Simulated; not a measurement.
**Na2Au (I4/mcm): equation of state**

One table from this session's results is given with a row withheld; the runs are named, their logs left out.

Method: DFT PBE, scalar-relativistic, plane waves, PAW.

1 further run of the same task is left out (it didn't finish). Runs told in other sessions of the task aren't counted.

### The starting structure

It takes space group I4/mcm (No. 140, tetragonal). The conventional cell has a = 7.430 Å, b = 7.430 Å, c = 5.623 Å, α = 90.00°, β = 90.00°, γ = 90.00°. Na (site symmetry m2m) is surrounded by 4 Au at 3.09 Å and 2 Na at 3.25 Å. Au (site symmetry 422) is surrounded by 2 Au at 2.81 Å and 8 Na at 3.09 Å.

Coordinates:

```cif
data_structure
_symmetry_space_group_name_H-M 'P 1'
_symmetry_Int_Tables_number 1
_cell_length_a 5.9587
_cell_length_b 5.9587
_cell_length_c 5.9587
_cell_angle_alpha 102.864
_cell_angle_beta 102.864
_cell_angle_gamma 123.691
_cell_volume 155.21
loop_
_atom_site_label
_atom_site_type_symbol
_atom_site_fract_x
_atom_site_fract_y
_atom_site_fract_z
_atom_site_occupancy
Na1 Na 0.17256 0.67256 0.84512 1
Na2 Na 0.67256 0.82744 0.50000 1
Na3 Na 0.82744 0.32744 0.15488 1
Na4 Na 0.32744 0.17256 0.50000 1
Au1 Au 0.75000 0.75000 0.00000 1
Au2 Au 0.25000 0.25000 0.00000 1
```

An earlier run at PBE left this cell at 25.868 Å³/atom and 0.00 GPa (6×6×6 mesh).

Volume factors to run: 0.980, 1.020, 0.960, 1.040, 1.070, 1.100, 0.945.

The first run:

File input.yaml:

```yaml
crystal:
  lattice:
    - [-3.6899864287, 3.6899864287, 2.792780444]
    - [3.6899864287, -3.6899864287, 2.792780444]
    - [3.6899864287, 3.6899864287, -2.792780444]
  atoms:
    - { symbol: Na, position: [0.1725608237, 0.6725608237, 0.8451216473] }
    - { symbol: Na, position: [0.6725608237, 0.8274391763, 0.5] }
    - { symbol: Na, position: [0.8274391763, 0.3274391763, 0.1548783526] }
    - { symbol: Na, position: [0.3274391763, 0.1725608237, 0.5] }
    - { symbol: Au, position: [0.75, 0.75, 0.0] }
    - { symbol: Au, position: [0.25, 0.25, 0.0] }
basis:
  ecutwfc: 420
  ecutrho_ratio: 4
kpoints:
  mp_grid: { grid: [6, 6, 6] }
hamiltonian:
  xc: pbe
scf:
  occupations: { method: gaussian, width: 0.05 }
output:
  forces: true
  stress: true
  eigenvalues: true
relax:
  f_tol: 0.01
  max_steps: 40
  cell: { stress_tol: 0.1, fix: [volume] }
```

Launch:

```sh
$ dft run input.yaml --threads 4 --pin off --max-ram 7168MiB --backend cpu --events-out ev --progress --plain --runs-dir out
```

Among the steps run: Volume × 0.980; At 1.020 of the relaxed volume; At 0.960 of the relaxed volume; At 1.040 of the relaxed volume; Volume × 1.070; Volume × 1.100; Volume × 0.945.

One table of the session follows, with a row left open; its other results are not shown here.

It belongs to the step «Energy and pressure against volume». 

| volume (Å³/atom) | energy (meV/atom) | pressure (GPa) |
| --- | --- | --- |
| 24.446 | 6.31 | 1.52 |
| 24.834 | 3.27 | 1.07 |
| 25.351 | ? | ? |
| 25.868 | 0.00 | 0.00 |
| 26.386 | 0.76 | -0.47 |
| 26.903 | 2.90 | -0.88 |
| 27.679 | 8.31 | -1.38 |
| 28.455 | 16.16 | -1.86 |

Q: Estimate the row for volume (Å³/atom) = 25.351 from the others.

Worked estimate for «energy (meV/atom)». A straight line through the neighbours (24.834, 3.27) and (25.868, 0.00) gives 3.27 + (0.00 − 3.27) × (25.351 − 24.834) / (25.868 − 24.834) = 1.64; a parabola fitted to 4 rows on both sides gives 0.81.

The run gave: energy (meV/atom): 0.79; pressure (GPa): 0.52. In «energy (meV/atom)» the line misses by +0.85 and the parabola by +0.02.

Wall-clock times with 6 atoms in the input, where recorded: PBE fixed-volume relaxation (7 runs), 8.1 to 12 s each; PBE single point, 30 s. They ran on 4 threads of Arm Neoverse V2. Each time covers all that its run computed. The hosts were shared, and the program was a development build.
